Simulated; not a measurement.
The system is BW2.

```
CELL_PARAMETERS angstrom
-2.78400 2.78400 2.37200
2.78400 -2.78400 2.37200
2.78400 2.78400 -2.37200
ATOMIC_POSITIONS crystal
W 0.83080 0.66920 0.50000
W 0.33080 0.83080 0.16160
W 0.16920 0.33080 0.50000
W 0.66920 0.16920 0.83840
B 0.75000 0.75000 0.00000
B 0.25000 0.25000 0.00000
```

Base run:

| Property | Result |
| --- | --- |
| Program | unnamed code |
| Functional | PBEsol |
| Potentials or basis | all-electron LAPW, scalar-relativistic |
| Cutoff | 284 eV (chosen from the basis error) |
| Basis error allowed | 0.002 eV/atom |
| k mesh | 7 × 7 × 7 |
| Occupations | fermi-dirac, width 0.05 eV |
| Spin | no spin polarisation |

Its results: pressure -3.4 GPa; largest force 0.106 eV/Å.

Problem. The run is repeated on the same cell with these changes: functional from PBEsol to r2SCAN. What comes out?

Solution. Pressure 0.1 GPa; largest force 0.096 eV/Å.

Time and hardware: of two timed runs behind this (inputs of 6 atoms), the shorter needed 25 s of wall time and the longer 27 s, on 4 threads of Intel Xeon 6975P-C (Granite Rapids). The hosts were shared with other jobs. The program was a development build.
